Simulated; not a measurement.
**BW₂: a line through a two-coordinate scan**

An exercise on one series of results from a longer session: the logs are not shown, and one member is left open.

Program: an electronic-structure code. Level of theory: DFT PBE, scalar-relativistic, plane waves, PAW. These are calculated values, not measurements.

15 further runs of the same task are left out: 15 set aside as unsound or not needed.

## Starting point

The structure is tetragonal, space group I4/mcm (No. 140). The conventional cell has a = 5.580 Å, b = 5.580 Å, c = 4.790 Å, α = 90.00°, β = 90.00°, γ = 90.00°. B (site symmetry 422) is surrounded by 8 W at 2.39 Å and 2 B at 2.40 Å. W (site symmetry m2m) has 4 B at 2.39 Å and 3 W at 2.69 to 2.71 Å as nearest neighbours.

As a file:

```xyz
6
Lattice="-2.7900 2.7900 2.3952 2.7900 -2.7900 2.3952 2.7900 2.7900 -2.3952" Properties=species:S:1:pos:R:3 pbc="T T T"
B     0.0000    0.0000    1.1976
B     0.0000    0.0000    3.5927
W     0.9493    3.7393    0.0000
W     1.8407    0.9493    0.0000
W     1.8407   -0.9493    2.3952
W     0.9493    1.8407    2.3952
```

It is the result of an earlier relaxation at this level (volume 12.43 Å³/atom; gap on the mesh: none (metal)).

## Plan of the line

The energy is mapped over volume and the cell's shape.

- volume per atom: 7 values from 10.94 to 13.92 Å³
- c/a of the conventional cell: 7 values from 0.792 to 0.930

Nothing else is relaxed (fractional coordinates fixed). Energies count from the relaxed crystal. Points are written as (first, second).

Set-up of the first run:

File input.yaml:

```yaml
crystal:
  lattice:
    - [-2.6499404374, 2.6499404374, 2.3364524837]
    - [2.6499404374, -2.6499404374, 2.3364524837]
    - [2.6499404374, 2.6499404374, -2.3364524837]
  atoms:
    - { symbol: B, position: [0.25, 0.25, 0.0] }
    - { symbol: B, position: [0.75, 0.75, 0.0] }
    - { symbol: W, position: [0.6701260166, 0.1701260166, 0.8402520332] }
    - { symbol: W, position: [0.1701260166, 0.3298739834, 0.5] }
    - { symbol: W, position: [0.3298739834, 0.8298739834, 0.1597479667] }
    - { symbol: W, position: [0.8298739834, 0.6701260166, 0.5] }
basis:
  ecutwfc: 520.0
kpoints:
  mp_grid: { grid: [12, 12, 12] }
hamiltonian:
  xc: pbe
  pseudopotentials: { kind: paw }
scf:
  occupations: { method: gaussian, width: 0.15 }
output:
  forces: true
  stress: true
  eigenvalues: true
```

Run with:

```console
$ dft run input.yaml --threads 4 --pin off --max-ram 8192MiB --backend cpu --events-out ev --progress --plain --runs-dir out
```

Steps of the session up to this table: Point (10.94 Å³, 0.882); Point (11.44 Å³, 0.882); Point (11.93 Å³, 0.882); The run at (12.43 Å³, 0.882); The run at (12.93 Å³, 0.882); Point (13.92 Å³, 0.882).

One of the session's tables, all rows but one given; the rest of the session is left out.

```
volume per atom (Å³)  energy (meV/atom)  slope (meV/atom per Å³)  pressure (GPa)  largest force on an atom (eV/Å)
               10.94                234                     −341              55                            0.057
               11.44                100                     −204              33                            0.011
               11.93                  ?                        ?               ?                                ?
               12.43                  5                       −1               0                            0.108
               12.93                 24                       73             −12                            0.144
               13.42                 76                      134             −21                            0.175
               13.92                155                      182             −29                            0.202
```

Estimate the missing values for volume per atom (Å³) = 11.93.

Worked estimate for «energy (meV/atom)». A straight line through the neighbours (11.44, 100) and (12.43, 5) gives 100 + (5 − 100) × (11.93 − 11.44) / (12.43 − 11.44) = 53; a parabola fitted to 4 rows on both sides gives 28.

The run gave: energy (meV/atom): 27; slope (meV/atom per Å³): −92; pressure (GPa): 15; largest force on an atom (eV/Å): 0.065. In «energy (meV/atom)» the line misses by +26 and the parabola by +1.

Energies count from the relaxed crystal. Rows without a step come from runs not printed here or follow by symmetry. Slopes come from the forces (and the stress, where the cell changes), not from differences of energies.

Timing: 8 timed runs behind this (inputs of 6 atoms) took 12 s to 13 min of wall time each (median 14 s), on 4 threads of Arm Neoverse N1. Of these: PBE single point (6 runs), 12 to 16 s each; PBE cell relaxation, 66 s. This isn't a like-for-like benchmark. The hosts were shared, and the program was a development build.
